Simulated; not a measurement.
A first try at a check of PAW against all-electron LAPW of TaRu, space group Pm-3m, using the program's Python interface.

`taru.py`:
```python
# -*- coding: utf-8 -*-
'''Checking the PAW result for TaRu with LAPW.'''

from dataclasses import dataclass

import dft
import numpy as np
import pandas as pd


@dataclass
class Options:
    functional: str = 'PBEsol'
    occupations: str = 'Fermi-Dirac'
    smearing_width: float = 0.1


cfg = Options()


def count_gap(report):
    # lowest empty less highest filled band, counting bands; zero where they overlap
    return max(report.get('gap_by_band_count_ev') or 0.0, 0.0)

lattice = dft.Lattice.of(
    (3.187, 0.0, 0.0),
    (0.0, 3.187, 0.0),
    (0.0, 0.0, 3.187),
)
sites = [
    ('Ta', (0.5, 0.5, 0.5)),
    ('Ru', (0.0, 0.0, 0.0)),
]
taru = dft.Crystal(lattice=lattice)
for symbol, position in sites:
    taru = taru.atom(symbol, position)

model = (
    taru.calculation()
    .functional(cfg.functional)
    .kpoints(9)
    .occupations(cfg.occupations, width=cfg.smearing_width)
    .stress()
    .forces()
    .band_table()
)
variants = {
    'PAW': model.pseudopotentials('paw'),
    'LAPW': model.pseudopotentials('all_electron', lapw=True),
}
# totals differ by the cores that each treatment holds, so compare what does not depend on them
rows = []
for label, variant in variants.items():
    summary = variant.run().report
    levels = np.array(summary['eigenvalues_ev'][0]) - summary.fermi_energy_ev
    print(label, 'levels at the first k-point near E_F:', np.round(levels[np.abs(levels) < 5], 3))
    rows.append((label, summary['n_electrons'], np.trace(summary['stress_gpa']) / 3, count_gap(summary)))
print(pd.DataFrame(rows, columns=['treatment', 'electrons in bands', 'P GPa', 'gap by band count eV']).round(4).to_string(index=False))
```

`python taru.py` gives:
```text
DeckWarning: basis.ecutwfc = 420 eV, auto-derived from the records' recommended cutoffs: set by Ta (normal level)
Traceback (most recent call last):
  File "taru.py", line 55, in <module>
    levels = np.array(summary['eigenvalues_ev'][0]) - summary.fermi_energy_ev
                                                      ^^^^^^^^^^^^^^^^^^^^^^^
AttributeError: 'dict' object has no attribute 'fermi_energy_ev'
```
(Warnings from the package without file and line.)

Why does it end like this?

The fault: the report is a dict and is read by key. The correction:

```diff
--- before
+++ after
@@ -54,3 +54,3 @@
     summary = variant.run().report
-    levels = np.array(summary['eigenvalues_ev'][0]) - summary.fermi_energy_ev
+    levels = np.array(summary['eigenvalues_ev'][0]) - summary['fermi_energy_ev']
     print(label, 'levels at the first k-point near E_F:', np.round(levels[np.abs(levels) < 5], 3))
```

The mended script runs so:

```console
$ python taru.py
DeckWarning: basis.ecutwfc = 420 eV, auto-derived from the records' recommended cutoffs: set by Ta (normal level)
PAW levels at the first k-point near E_F: [-2.333 -2.333 -2.333  0.987  0.987  4.004  4.004  4.004]
LAPW levels at the first k-point near E_F: [-2.333 -2.333 -2.333  0.988  0.988  4.006  4.006  4.006]
treatment  electrons in bands    P GPa  gap by band count eV
      PAW                29.0 -10.7421                   0.0
     LAPW                75.0 -10.6277                   0.0
```
(Warnings from the package without file and line.)

Reading the output:
- Absolute energies stand on the zero of these potentials, so only differences at equal settings mean something. A total without «per atom» is that of the whole cell that was run.
- The computed bands are complete only to about 2.0 eV above the Fermi level.
- The mesh is modest for a metal, so energies can be off by several to tens of meV an atom and pressures by half a GPa or more; differences at equal mesh fare better.
- A gap by band count of zero or less means overlapping bands, a metal, and at an odd count of electrons it is no gap at all.
- This is a high-temperature or high-pressure form, not the ambient phase.
- At these settings the cell as given stands under about -11 GPa, so it isn't at this functional's equilibrium volume.
- The starting cell is as deposited in a crystallographic database; the results hold for this polymorph, which needn't be the stable one.
- Gaps and levels are Kohn-Sham values on a finite set of k-points, without spin-orbit coupling.
- Pressure is positive in compression; the treatments may keep other shells as core, so totals and counts of electrons can differ.
- Timing: 23 s on 1 thread of Arm Neoverse V2 (shared host), peak memory 0.6 GiB.
